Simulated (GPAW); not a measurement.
# GaN (F-43m) in GPAW: further runs, part 2 of 2

GPAW 26.7.0. The steps go on from the part before.

## (3) Band structure, PBE

File run.py:

```python
import spglib
from ase import Atoms
from ase.dft.bandgap import bandgap
from ase.io import read, write
from gpaw import GPAW

atoms = read('GaN.cif')
cell, positions, numbers = spglib.find_primitive(
    (atoms.cell[:], atoms.get_scaled_positions(), atoms.numbers), symprec=1e-4)
atoms = Atoms(numbers, cell=cell, scaled_positions=positions, pbc=True)

calc = GPAW(mode='lcao',
            h=0.16,
            basis='sz(dzp)',
            xc='PBE',
            kpts={'size': (10, 10, 10), 'gamma': True},
            occupations={'name': 'fermi-dirac', 'width': 0.05},
            convergence={'density': 1e-05, 'energy': 1e-05},
            maxiter=150,
            txt='gpaw.txt')
atoms.calc = calc
energy = atoms.get_potential_energy()
forces = atoms.get_forces()
calc.write('gs.gpw')
write('result.traj', atoms)
print(f'Energy: {energy:.6f} eV')
print('Forces (eV/A):')
print(forces.round(4))
print('Fermi level:', round(calc.get_fermi_level(), 4), 'eV')
print(f'Gap: {bandgap(calc)[0]:.4f} eV, direct: {bandgap(calc, direct=True)[0]:.4f} eV')

path = atoms.cell.bandpath('GXWKGLUWLK,UX', npoints=80, eps=1e-4)
bs_calc = calc.fixed_density(kpts=path, symmetry='off', txt='bands.txt')
bs = bs_calc.band_structure()
bs.write('bs.json')
print(f'Gap on the path: {bandgap(bs_calc)[0]:.4f} eV')
```

File GaN.cif:

```cif
data_GaN
_cell_length_a 4.50700122
_cell_length_b 4.50700122
_cell_length_c 4.50700122
_cell_angle_alpha 90.00000000
_cell_angle_beta 90.00000000
_cell_angle_gamma 90.00000000
_space_group_name_H-M_alt 'F-43m'
_space_group_name_Hall 'F -4 2 3'
_space_group_IT_number 216
loop_
_space_group_symop_operation_xyz
'x,y,z'
'y,-x,-z'
'-x,-y,z'
'-y,x,-z'
'x,-y,-z'
'y,x,z'
'-x,y,-z'
'-y,-x,z'
'z,x,y'
'-z,y,-x'
'z,-x,-y'
'-z,-y,x'
'-z,x,-y'
'z,y,x'
'-z,-x,y'
'z,-y,-x'
'y,z,x'
'-x,-z,y'
'-y,z,-x'
'x,-z,-y'
'-y,-z,x'
'x,z,y'
'y,-z,-x'
'-x,z,-y'
'x,y+1/2,z+1/2'
'y,-x+1/2,-z+1/2'
'-x,-y+1/2,z+1/2'
'-y,x+1/2,-z+1/2'
'x,-y+1/2,-z+1/2'
'y,x+1/2,z+1/2'
'-x,y+1/2,-z+1/2'
'-y,-x+1/2,z+1/2'
'z,x+1/2,y+1/2'
'-z,y+1/2,-x+1/2'
'z,-x+1/2,-y+1/2'
'-z,-y+1/2,x+1/2'
'-z,x+1/2,-y+1/2'
'z,y+1/2,x+1/2'
'-z,-x+1/2,y+1/2'
'z,-y+1/2,-x+1/2'
'y,z+1/2,x+1/2'
'-x,-z+1/2,y+1/2'
'-y,z+1/2,-x+1/2'
'x,-z+1/2,-y+1/2'
'-y,-z+1/2,x+1/2'
'x,z+1/2,y+1/2'
'y,-z+1/2,-x+1/2'
'-x,z+1/2,-y+1/2'
'x+1/2,y,z+1/2'
'y+1/2,-x,-z+1/2'
'-x+1/2,-y,z+1/2'
'-y+1/2,x,-z+1/2'
'x+1/2,-y,-z+1/2'
'y+1/2,x,z+1/2'
'-x+1/2,y,-z+1/2'
'-y+1/2,-x,z+1/2'
'z+1/2,x,y+1/2'
'-z+1/2,y,-x+1/2'
'z+1/2,-x,-y+1/2'
'-z+1/2,-y,x+1/2'
'-z+1/2,x,-y+1/2'
'z+1/2,y,x+1/2'
'-z+1/2,-x,y+1/2'
'z+1/2,-y,-x+1/2'
'y+1/2,z,x+1/2'
'-x+1/2,-z,y+1/2'
'-y+1/2,z,-x+1/2'
'x+1/2,-z,-y+1/2'
'-y+1/2,-z,x+1/2'
'x+1/2,z,y+1/2'
'y+1/2,-z,-x+1/2'
'-x+1/2,z,-y+1/2'
'x+1/2,y+1/2,z'
'y+1/2,-x+1/2,-z'
'-x+1/2,-y+1/2,z'
'-y+1/2,x+1/2,-z'
'x+1/2,-y+1/2,-z'
'y+1/2,x+1/2,z'
'-x+1/2,y+1/2,-z'
'-y+1/2,-x+1/2,z'
'z+1/2,x+1/2,y'
'-z+1/2,y+1/2,-x'
'z+1/2,-x+1/2,-y'
'-z+1/2,-y+1/2,x'
'-z+1/2,x+1/2,-y'
'z+1/2,y+1/2,x'
'-z+1/2,-x+1/2,y'
'z+1/2,-y+1/2,-x'
'y+1/2,z+1/2,x'
'-x+1/2,-z+1/2,y'
'-y+1/2,z+1/2,-x'
'x+1/2,-z+1/2,-y'
'-y+1/2,-z+1/2,x'
'x+1/2,z+1/2,y'
'y+1/2,-z+1/2,-x'
'-x+1/2,z+1/2,-y'
loop_
_atom_site_label
_atom_site_type_symbol
_atom_site_symmetry_multiplicity
_atom_site_Wyckoff_symbol
_atom_site_fract_x
_atom_site_fract_y
_atom_site_fract_z
_atom_site_occupancy
Ga1 Ga 4 a 0.0000000000 0.0000000000 0.0000000000 1
N1 N 4 d 0.2500000000 0.2500000000 0.7500000000 1
```

Potentials or basis: GPAW PAW data sets (gpaw-data 1.2.1), lcao:sz(dzp).

On the command line:

```bash
> OMP_NUM_THREADS=1 python run.py
```

The run converged, but some of its settings lie outside the range that counts as converged, so its numbers aren't taken as properties of the crystal.

Results:

```yaml
Free_energy: -11.0011 eV
Band_gap_on_the_k_mesh: 2.00 eV, direct
Band_gap_along_the_path: 2.00 eV, direct
```

Caveat: the real-space grid adds noise to forces; the basis of atomic orbitals isn't converged, which shifts pressures, moduli and gaps.

## (4) Equation of state, vdW-DF2

File run.py:

```python
import spglib
from ase import Atoms
from ase.eos import EquationOfState
from ase.io import Trajectory, read
from ase.units import GPa
from gpaw import GPAW, PW

atoms = read('GaN.cif')
cell, positions, numbers = spglib.find_primitive(
    (atoms.cell[:], atoms.get_scaled_positions(), atoms.numbers), symprec=1e-4)
atoms = Atoms(numbers, cell=cell, scaled_positions=positions, pbc=True)

traj = Trajectory('eos.traj', 'w')
volumes, energies = [], []
for x in [0.94, 0.96, 0.98, 1.0, 1.02, 1.04, 1.06]:
    a = atoms.copy()
    a.set_cell(atoms.cell * x**(1 / 3), scale_atoms=True)
    calc = GPAW(mode=PW(800),
                xc={'name': 'vdW-DF2', 'backend': 'libvdwxc'},
                kpts={'size': (10, 10, 10), 'gamma': True},
                occupations={'name': 'fermi-dirac', 'width': 0.05},
                nbands=11,
                convergence={'density': 1e-05, 'energy': 1e-05},
                maxiter=150,
                txt=f'eos-{x:.2f}.txt')
    a.calc = calc
    energies.append(a.get_potential_energy(force_consistent=True))
    volumes.append(a.get_volume())
    calc.write(f'eos-{x:.2f}.gpw')
    traj.write(a)
    print(f'{x:.2f} {volumes[-1]:10.4f} A^3 {energies[-1]:14.6f} eV', flush=True)

v0, e0, B = EquationOfState(volumes, energies, eos='birchmurnaghan').fit()
print(f'V0 = {v0:.4f} A^3, E0 = {e0:.6f} eV, B0 = {B / GPa:.2f} GPa')
```

GaN.cif is that of step 3.

Potentials or basis: GPAW PAW data sets (gpaw-data 1.2.1), pw.

On the command line:

```bash
> OMP_NUM_THREADS=1 python run.py
```

Results (log left out):

| Property | Result |
| --- | --- |
| Equilibrium volume | 12.77 Å³/atom (rough: see the caveat) |
| Bulk modulus | 150 GPa (rough) |

Energy against volume, from the lowest point:
```csv
volume (Å³/atom),energy (meV/atom)
10.757,194.40
10.986,142.07
11.215,99.01
11.444,64.12
11.673,36.57
11.902,14.98
12.131,0.00
```

Caveat: the data sets keep Ga 3d, Li 1s and Be 1s frozen, and some such compounds lay over 1.5 % in volume off other programs; the minimum lies near or beyond the end of the volumes run; the PAW data sets were made with another functional, which shifts forces and pressure a little.

## (5) Band structure, PBE

File run.py:

```python
from ase.dft.bandgap import bandgap
from ase.io import read, write
from gpaw import GPAW

atoms = read('POSCAR')

calc = GPAW(mode='lcao',
            h=0.16,
            basis='dz(dzp)',
            xc='PBE',
            kpts={'size': (10, 10, 10), 'gamma': True},
            occupations={'name': 'fermi-dirac', 'width': 0.05},
            convergence={'density': 1e-05, 'energy': 1e-05},
            maxiter=150,
            txt='gpaw.txt')
atoms.calc = calc
energy = atoms.get_potential_energy()
forces = atoms.get_forces()
calc.write('gs.gpw')
write('result.traj', atoms)
print(f'Energy: {energy:.6f} eV')
print('Forces (eV/A):')
print(forces.round(4))
print('Fermi level:', round(calc.get_fermi_level(), 4), 'eV')
print(f'Gap: {bandgap(calc)[0]:.4f} eV, direct: {bandgap(calc, direct=True)[0]:.4f} eV')

path = atoms.cell.bandpath('GXWKGLUWLK,UX', npoints=100, eps=1e-4)
bs_calc = calc.fixed_density(kpts=path, symmetry='off', txt='bands.txt')
bs = bs_calc.band_structure()
bs.write('bs.json')
print(f'Gap on the path: {bandgap(bs_calc)[0]:.4f} eV')
```

File POSCAR:

```
GaN
1.0
    0.0000000000      2.2535006075      2.2535006075
    2.2535006075      0.0000000000      2.2535006075
    2.2535006075      2.2535006075      0.0000000000
Ga N
1 1
Direct
    0.0000000000      0.0000000000      0.0000000000
    0.2500000000      0.2500000000      0.2500000000
```

Potentials or basis: GPAW PAW data sets (gpaw-data 1.2.1), lcao:dz(dzp).

On the command line:

```bash
> OMP_NUM_THREADS=1 python run.py
```

These settings aren't checked as converged: the numbers below hold their error.

Results:

```yaml
Free_energy: -11.2031 eV
Band_gap_on_the_k_mesh: 1.77 eV, direct
Band_gap_along_the_path: 1.77 eV, direct
```

Caveat: the real-space grid adds noise to forces; the basis of atomic orbitals isn't converged, which shifts pressures, moduli and gaps.

## (6) Equation of state, PBEsol+D4

File run.py:

```python
import spglib
from ase import Atoms
from ase.calculators.mixing import SumCalculator
from ase.eos import EquationOfState
from ase.io import Trajectory, read
from ase.units import GPa
from dftd4.ase import DFTD4
from gpaw import GPAW, PW, setup_paths

setup_paths.insert(0, '.')

atoms = read('GaN.cif')
cell, positions, numbers = spglib.find_primitive(
    (atoms.cell[:], atoms.get_scaled_positions(), atoms.numbers), symprec=1e-4)
atoms = Atoms(numbers, cell=cell, scaled_positions=positions, pbc=True)

traj = Trajectory('eos.traj', 'w')
volumes, energies = [], []
for x in [0.94, 0.96, 0.98, 1.0, 1.02, 1.04, 1.06]:
    a = atoms.copy()
    a.set_cell(atoms.cell * x**(1 / 3), scale_atoms=True)
    calc = GPAW(mode=PW(800),
                xc='PBEsol',
                kpts={'size': (10, 10, 10), 'gamma': True},
                occupations={'name': 'fermi-dirac', 'width': 0.05},
                nbands=11,
                convergence={'density': 1e-05, 'energy': 1e-05},
                maxiter=150,
                txt=f'eos-{x:.2f}.txt')
    a.calc = SumCalculator([calc, DFTD4(method='pbesol')])
    energies.append(a.get_potential_energy())
    volumes.append(a.get_volume())
    p = -a.get_stress()[:3].mean() / GPa
    calc.write(f'eos-{x:.2f}.gpw')
    traj.write(a)
    print(f'{x:.2f} {volumes[-1]:10.4f} A^3 {energies[-1]:14.6f} eV {p:9.3f} GPa', flush=True)

v0, e0, B = EquationOfState(volumes, energies, eos='birchmurnaghan').fit()
print(f'V0 = {v0:.4f} A^3, E0 = {e0:.6f} eV, B0 = {B / GPa:.2f} GPa')
```

GaN.cif is that of step 4.

Potentials or basis: PAW data sets generated in the run's folder for this functional, pw.

On the command line:

```bash
> gpaw-setup -f PBEsol Ga N
> OMP_NUM_THREADS=1 python run.py
```

It converged, with:

| Quantity | Value |
| --- | --- |
| Equilibrium volume | 11.66 Å³/atom |
| Bulk modulus | 207 GPa |
| Pressure derivative of the bulk modulus | 4.7 |

Energy against volume, from the lowest point:
```csv
volume (Å³/atom),energy (meV/atom)
10.757,53.17
10.986,28.55
11.215,12.10
11.444,2.84
11.673,0.00
11.902,3.03
12.131,11.18
```

Caveat: the data sets keep Ga 3d, Li 1s and Be 1s frozen, and some such compounds lay over 1.5 % in volume off other programs.

## (7) Comparison with measurements

Step 2. Against the measured gap of GaN, 3.299 eV (direct; 0 K; a printed reference work, textbook), the calculated 1.80 eV is off by -1.50 eV. Spin-orbit coupling on Ga is left out. The value is that of PBE, without temperature or zero-point motion. Semilocal functionals fall short of measured gaps as a rule. The cell is a database's relaxed one, not the measured one, which moves gaps too.
